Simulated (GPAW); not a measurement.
# ZnSe (Stilleite) (F-43m) in GPAW: settings compared

One crystal, ZnSe (Stilleite), is run at these levels: PBE+D4, TPSS+D4; tasks: equation of state.

All numbers are computed with GPAW 26.7.0; they aren't measurements. Logs are shortened: lines on timing, memory, paths and dates and some standing lists are left out, and cuts for length are marked. The log counts tension as positive stress, the text compression.

## Step 1: Starting point

The structure is cubic, space group F-43m (No. 216). The conventional cell has a = 5.668 Å, b = 5.668 Å, c = 5.668 Å, α = 90.00°, β = 90.00°, γ = 90.00°. Around Se (site symmetry -43m) lie 4 Zn at 2.45 Å. Zn (site symmetry -43m) is surrounded by 4 Se at 2.45 Å.

## Step 2: Equation of state, PBE+D4

Contents of run.py:

```python
from ase.calculators.mixing import SumCalculator
from ase.eos import EquationOfState
from ase.io import Trajectory
from ase.spacegroup import crystal
from ase.units import GPa
from dftd4.ase import DFTD4
from gpaw import GPAW, PW

# Se 4c
# Zn 4a
atoms = crystal(['Se', 'Zn'],
                basis=[[0.25, 0.25, 0.25],
                       [0.0, 0.0, 0.0]],
                spacegroup=216, setting=1,  # F-43m
                cellpar=[5.6676, 5.6676, 5.6676, 90.0, 90.0, 90.0],
                primitive_cell=True)

traj = Trajectory('eos.traj', 'w')
volumes, energies = [], []
for x in [0.94, 0.96, 0.98, 1.0, 1.02, 1.04, 1.06]:
    a = atoms.copy()
    a.set_cell(atoms.cell * x**(1 / 3), scale_atoms=True)
    calc = GPAW(mode=PW(600),
                xc='PBE',
                kpts={'size': (7, 7, 7), 'gamma': True},
                occupations={'name': 'fermi-dirac', 'width': 0.05},
                nbands=18,
                convergence={'density': 1e-05, 'energy': 1e-05},
                maxiter=150,
                txt=f'eos-{x:.2f}.txt')
    a.calc = SumCalculator([calc, DFTD4(method='pbe')])
    energies.append(a.get_potential_energy())
    volumes.append(a.get_volume())
    p = -a.get_stress()[:3].mean() / GPa
    calc.write(f'eos-{x:.2f}.gpw')
    traj.write(a)
    print(f'{x:.2f} {volumes[-1]:10.4f} A^3 {energies[-1]:14.6f} eV {p:9.3f} GPa', flush=True)

v0, e0, B = EquationOfState(volumes, energies, eos='birchmurnaghan').fit()
print(f'V0 = {v0:.4f} A^3, E0 = {e0:.6f} eV, B0 = {B / GPa:.2f} GPa')
```

Potentials or basis: GPAW PAW data sets (gpaw-data 1.2.1), pw.

Run with:

```console
$ OMP_NUM_THREADS=1 python run.py
```

Log:

```text
__  _  _
 | _ |_)|_||  |
 |__||  | ||/\| - 26.7.0

Input parameters:
  mode=PW(ecut=600.0),
  convergence={'density': 1e-05, 'energy': 1e-05},
  kpts=MonkhorstPack(size=(7, 7, 7), gamma=True),
  maxiter=150,
  nbands=18,
  occupations=Occupations(name='fermi-dirac', width=0.05),
  xc=XC(name='PBE')

Diagonalizing LCAO Hamiltonian
Converting LCAO to pw mode

           Se

       Zn

Atoms  # Å, Bohr magnetons
|   | symbol |        x |        y |        z |    initial magnetic moments |
|---|--------|----------|----------|----------|-----------------------------|
| 0 |     Se | 1.387976 | 1.387976 | 1.387976 | ( 0.0000,  0.0000,  0.0000) |
| 1 |     Zn | 0.000000 | 0.000000 | 0.000000 | ( 0.0000,  0.0000,  0.0000) |

Unit cell  # Å
| periodic |        x |        y |        z |  lengths |    angles |
|----------|----------|----------|----------|----------|-----------|
|      yes | 0.000000 | 2.775951 | 2.775951 | 3.925788 | 60.000000 |
|      yes | 2.775951 | 0.000000 | 2.775951 | 3.925788 | 60.000000 |
|      yes | 2.775951 | 2.775951 | 0.000000 | 3.925788 | 60.000000 |

Number of symmetries: 24
Symmetry operations  # r_c * U_cc + t_c -> r_c
|    | kind |            matrix            |
|----|------|------------------------------|
|  0 |  E   |  1, 0, 0,  0, 1, 0,  0, 0, 1 |
|  1 |  σ   |  1, 0, 0,  0, 0, 1,  0, 1, 0 |
|  2 |  σ   |  1, 0,-1,  0, 1,-1,  0, 0,-1 |
|  3 |  C3  |  1, 0,-1,  0, 0,-1,  0, 1,-1 |
|  4 |  C3  |  1,-1, 0,  0,-1, 1,  0,-1, 0 |
|  5 |  σ   |  1,-1, 0,  0,-1, 0,  0,-1, 1 |
|  6 |  σ   |  0, 1, 0,  1, 0, 0,  0, 0, 1 |
|  7 |  C3  |  0, 1, 0,  0, 0, 1,  1, 0, 0 |
|  8 |  C2  |  0, 1,-1,  1, 0,-1,  0, 0,-1 |
|  9 |  S4  |  0, 1,-1,  0, 0,-1,  1, 0,-1 |
| 10 |  C3  |  0, 0, 1,  1, 0, 0,  0, 1, 0 |
| 11 |  σ   |  0, 0, 1,  0, 1, 0,  1, 0, 0 |
| 12 |  S4  |  0, 0,-1,  1, 0,-1,  0, 1,-1 |
| 13 |  C3  |  0, 0,-1,  0, 1,-1,  1, 0,-1 |
| 14 |  S4  |  0,-1, 1,  1,-1, 0,  0,-1, 0 |
| 15 |  C2  |  0,-1, 1,  0,-1, 0,  1,-1, 0 |
| 16 |  C3  |  0,-1, 0,  1,-1, 0,  0,-1, 1 |
| 17 |  S4  |  0,-1, 0,  0,-1, 1,  1,-1, 0 |
| 18 |  S4  | -1, 1, 0, -1, 0, 1, -1, 0, 0 |
| 19 |  C3  | -1, 1, 0, -1, 0, 0, -1, 0, 1 |
| 20 |  C3  | -1, 0, 1, -1, 1, 0, -1, 0, 0 |
| 21 |  S4  | -1, 0, 1, -1, 0, 0, -1, 1, 0 |
| 22 |  σ   | -1, 0, 0, -1, 1, 0, -1, 0, 1 |
| 23 |  C2  | -1, 0, 0, -1, 0, 1, -1, 1, 0 |

BZ-sampling:
  Number of BZ points: 343
  Number of IBZ points: 20

  Monkhorst-Pack size: [7, 7, 7]
  Monkhorst-Pack shift: [0, 0, 0]

K-points  # in reciprocal-cell coordinates
|     |                                coordinates |     weight |
|-----|--------------------------------------------|------------|
|   0 | (  0.00000000,   0.00000000,   0.00000000) | 0.00291545 |
|   1 | (  0.14285714,   0.14285714,   0.00000000) | 0.01749271 |
|   2 | (  0.14285714,   0.14285714,   0.14285714) | 0.02332362 |
|   3 | (  0.28571429,   0.14285714,   0.14285714) | 0.03498542 |
|   4 | (  0.28571429,   0.28571429,   0.00000000) | 0.01749271 |
|   5 | (  0.28571429,   0.28571429,   0.14285714) | 0.06997085 |
|   6 | (  0.28571429,   0.28571429,   0.28571429) | 0.02332362 |
|   7 | (  0.42857143,  -0.28571429,  -0.28571429) | 0.03498542 |
|   8 | (  0.42857143,   0.28571429,  -0.42857143) | 0.13994169 |
|   9 | (  0.42857143,   0.28571429,  -0.28571429) | 0.06997085 |
| ... |                                            |            |
|  19 | (  0.42857143,   0.42857143,   0.42857143) | 0.02332362 |

Plane wave coefficients: 1442
Cutoff: 600.0 eV

Spin-components: 1 (collinear spins)
Bands:           18
Projectors:      11
Spin-degeneracy: 2
Datatype:        complex128

Parallelization:
  kpt:    1
  domain: 1
  band:   1

Density:
  Valence electrons: 18.0
  Components: 1
  Grid points: [24 24 24]
  Charge: 0.0  # |e|

Potential:
  Grid points: [24 24 24]

species:
  Se:
    name:    Selenium
    Z:       34.0
    valence: 6
    core:    28
    charge:  0.0  # [|e|]
    compensation charges:
      type: gauss
      rc: 0.27  # [Å]
      lmax: 2
    cutoffs:
      filter: 1.77  # [Å]
      core: 2.67  # [Å]
    projectors
    | kind |    occ | energy [eV] | rcut [Å] |
    |------|--------|-------------|----------|
    |   4s |  2.000 |     -17.277 |    0.847 |
    |   4p |  4.000 |      -6.512 |    1.005 |
    |    s |        |       9.935 |    0.847 |
    |    p |        |      20.699 |    1.005 |
    |    d |        |       0.000 |    0.847 |

    Using partial waves for Se as LCAO basis

  Zn:
    name:    Zinc
    Z:       30.0
    valence: 12
    core:    18
    charge:  0.0  # [|e|]
    compensation charges:
      type: gauss
      rc: 0.37  # [Å]
      lmax: 2
    cutoffs:
      filter: 2.14  # [Å]
      core: 2.28  # [Å]
    projectors
    | kind |    occ | energy [eV] | rcut [Å] |
    |------|--------|-------------|----------|
    |   4s |  2.000 |      -5.977 |    1.286 |
    |   4p |  0.000 |      -1.117 |    1.270 |
    |   3d | 10.000 |     -10.142 |    1.180 |
    |    s |        |      21.234 |    1.286 |
    |    p |        |      26.095 |    1.270 |
    |    d |        |      17.070 |    1.180 |

    Using partial waves for Zn as LCAO basis

Reference energy: -114964.858784  # eV

eigensolver:
  PPCG
  Converge bands: occupied
  niter=2

density mixing:
  MSR1-Mixer
  Pratt-step length: 0.05
  Maximum mixing coefficient: 0.75
  Old densities: 10
  SVD Regularization: 0.005
  Good broyden scale: 1.0
  Trust region scale: 1.0
  Backstep threshold: 4.0
  History deletion threshold: 6.0
  Fourier metric: weight=20.0, sigma=0.015

occupation numbers:
  Fermi-Dirac:
    width: 0.0500  # eV

poisson solver:
  ecut: 4800.0  # eV

xc functional:
  name: PBE with 2 nearest neighbor stencil

convergence criteria:
- Maximum integral of absolute [dens]ity change: 1e-05 electrons / valence electron
- Maximum [total energy] change in last 3 cyles: 1e-05 eV / valence electron
- Maximum integral of absolute [eigenst]ate change: 4e-08 eV^2 / valence electron
maximum number of iterations: 150

SCF iterations
|iter     | |      energy | eigst |  dens |
|---------|-|-------------|-------|-------|
|iter:   1| |   -6.261694 | -0.25 |       |
|iter:   2| |   -6.204565 | -2.19 | -1.24 |
|iter:   3| |   -6.024046 | -1.67 | -1.29 |
|iter:   4| |   -6.024758 | -2.66 | -1.83 |
|iter:   5| |   -6.026036 | -3.74 | -2.31 |
|iter:   6| |   -6.026051 | -4.44 | -3.02 |
|iter:   7| |   -6.026074c| -5.40 | -3.53 |
|iter:   8| |   -6.026079c| -6.01 | -3.93 |
|iter:   9| |   -6.026079c| -7.53c| -5.14c|

Converged in 9 steps
Energy contributions relative to reference atoms: (reference = -114964.858784)

Energy contributions:
  Kinetic:          17.196980
  Coulomb:         -14.358721
  Zero:             -0.044221
  External:          0.000000
  Xc:               -8.820117
  Entropy:          -0.000000
  Spinorbit:         0.000000
  ----------------------------
  Free energy:      -6.026079
  Extrapolated:     -6.026079

dipole moment: (-14.298245, -14.298245, -14.298245)  # |e|*Ang

Fermi level: 5.371
Eigenvalues  # (at kpt = [0.000, 0.000, 0.000])
| band index |      eig [eV] | occ [0-2] |
|------------|---------------|-----------|
|          0 |        -9.097 |     2.000 |
|          1 |        -2.194 |     2.000 |
|          2 |        -2.194 |     2.000 |
|          3 |        -2.194 |     2.000 |
|          4 |        -1.772 |     2.000 |
|          5 |        -1.772 |     2.000 |
|          6 |         4.567 |     2.000 |
|          7 |         4.567 |     2.000 |
|          8 |         4.567 |     2.000 |
|          9 |         6.120 |     0.000 |
|         10 |        10.353 |     0.000 |
|         11 |        10.353 |     0.000 |
|         12 |        10.353 |     0.000 |
|         13 |        14.769 |     0.000 |
|         14 |        16.167 |     0.000 |
|         15 |        16.167 |     0.000 |
|         16 |        17.777 |     0.000 |
|         17 |        17.777 |     0.000 |

Gap: 1.552 eV
Transition (v -> c):
  (s=0, k=0, n=8, [0.00, 0.00, 0.00]) -> (s=0, k=0, n=9, [0.00, 0.00, 0.00])
No difference between direct/indirect transitions

Stress tensor  # eV/Ang^3
|         x |         y |         z |
|-----------|-----------|-----------|
| -0.042514 | -0.000000 | -0.000000 |
| -0.000000 | -0.042514 |  0.000000 |
| -0.000000 |  0.000000 | -0.042514 |

# Writing to eos-0.94.gpw (mode='')
```

Run time: 72 s. Hardware: 1 thread of Arm Neoverse V2, shared host; peak memory 0.26 GiB.

What came out:

```yaml
Equilibrium_volume: 22.66 Å³/atom
Bulk_modulus: 64 GPa
Pressure_derivative_of_the_bulk_modulus: 4.6
```

Energy against volume, from the lowest point:
```
volume (Å³/atom)  energy (meV/atom)
          21.391              15.56
          21.846               6.08
          22.301               1.04
          22.757               0.00
          23.212               2.50
          23.667               8.19
          24.122              16.73
```

## Step 3: Equation of state, TPSS+D4

Contents of run.py:

```python
from ase import Atoms
from ase.calculators.mixing import SumCalculator
from ase.eos import EquationOfState
from ase.io import Trajectory
from ase.units import GPa
from dftd4.ase import DFTD4
from gpaw import GPAW, PW

atoms = Atoms(['Se', 'Zn'],
              cell=[[0.0, 2.8338, 2.8338],
                    [2.8338, 0.0, 2.8338],
                    [2.8338, 2.8338, 0.0]],
              scaled_positions=[[0.75, 0.75, 0.75],
                                [0.0, 0.0, 0.0]],
              pbc=True)

traj = Trajectory('eos.traj', 'w')
volumes, energies = [], []
for x in [0.94, 0.96, 0.98, 1.0, 1.02, 1.04, 1.06]:
    a = atoms.copy()
    a.set_cell(atoms.cell * x**(1 / 3), scale_atoms=True)
    calc = GPAW(mode=PW(600),
                xc='MGGA_X_TPSS+MGGA_C_TPSS',
                kpts={'size': (7, 7, 7), 'gamma': True},
                occupations={'name': 'fermi-dirac', 'width': 0.05},
                nbands=18,
                convergence={'density': 1e-05, 'energy': 1e-05},
                eigensolver='davidson',
                maxiter=150,
                txt=f'eos-{x:.2f}.txt')
    a.calc = SumCalculator([calc, DFTD4(method='tpss')])
    energies.append(a.get_potential_energy())
    volumes.append(a.get_volume())
    p = -a.get_stress()[:3].mean() / GPa
    calc.write(f'eos-{x:.2f}.gpw')
    traj.write(a)
    print(f'{x:.2f} {volumes[-1]:10.4f} A^3 {energies[-1]:14.6f} eV {p:9.3f} GPa', flush=True)

v0, e0, B = EquationOfState(volumes, energies, eos='birchmurnaghan').fit()
print(f'V0 = {v0:.4f} A^3, E0 = {e0:.6f} eV, B0 = {B / GPa:.2f} GPa')
```

Potentials or basis: GPAW PAW data sets (gpaw-data 1.2.1), pw.

Run with:

```console
$ OMP_NUM_THREADS=1 python run.py
```

It took 7.9 min on 1 thread of Arm Neoverse V2, shared host; peak memory 0.77 GiB.

It converged, with:

* Equilibrium volume: 22.20 Å³/atom (rough: see the caveat)
* Bulk modulus: 67 GPa (rough)

Energy against volume, from the lowest point:
```
volume (Å³/atom)  energy (meV/atom)
          21.391               6.57
          21.846               1.16
          22.301               0.00
          22.757               2.71
          23.212               8.83
          23.667              18.00
          24.122              29.94
```

Caveat: the PAW data sets were made with another functional, which shifts forces and pressure a little.
